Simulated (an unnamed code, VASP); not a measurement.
TiS: VASP beside the unnamed code

```
Ti S
1.0
     3.28881    0.00000    0.00000
    -1.64440    2.84819    0.00000
     0.00000    0.00000    3.23837
Ti S
1 1
Direct
  0.66667 0.33333 0.00000
  0.00000 0.00000 0.50000
```

Change from the starting cell: volume scaled by 1.02.

Alike in both runs: task single point; functional PBE; k mesh 9 × 9 × 8; occupations fermi-dirac, width 0.05 eV; no spin polarisation.

|  | VASP | unnamed code |
| --- | --- | --- |
| version | VASP 6.6.1 | unnamed code |
| potentials or method | VASP PAW PBE potentials, release 64 (Ti_sv, S) | unnamed-code PAW |
| plane-wave cutoff (eV) | 520 | 420 |
| valence electrons in the cell | 18 | 18 |

The unnamed code gave:

* gap on the k mesh at the Fermi level (eV): none
* pressure (GPa): -2.5
* largest component of the traceless stress (GPa): 0.58

Estimate VASP's values.

gap on the k mesh at the Fermi level (eV): none; pressure (GPa): -2.5; largest component of the traceless stress (GPa): 0.53.

A gap of «none» marks a metal or a gap that the smearing closes. The functional is the same, so the differences come from potentials, cutoffs and numerics.

Cost of the runs:

|  | VASP | unnamed code |
| --- | --- | --- |
| wall time | not given | 2.3 s |
| run on | 1 core | 1 thread |
| processor | Intel Xeon Platinum 8488C (Sapphire Rapids) | Intel Xeon at 2.3 GHz |
| launch command | `mpirun -np 1 vasp_std > vasp.out` | `dft run input.yaml --threads 1 --pin off --max-ram 3584MiB --backend cpu --events-out ev --progress --plain --runs-dir out` |

Each time is that of a single run on a shared host, so it is rough. A run may also have computed things that aren't shown. The unnamed code was a development build.
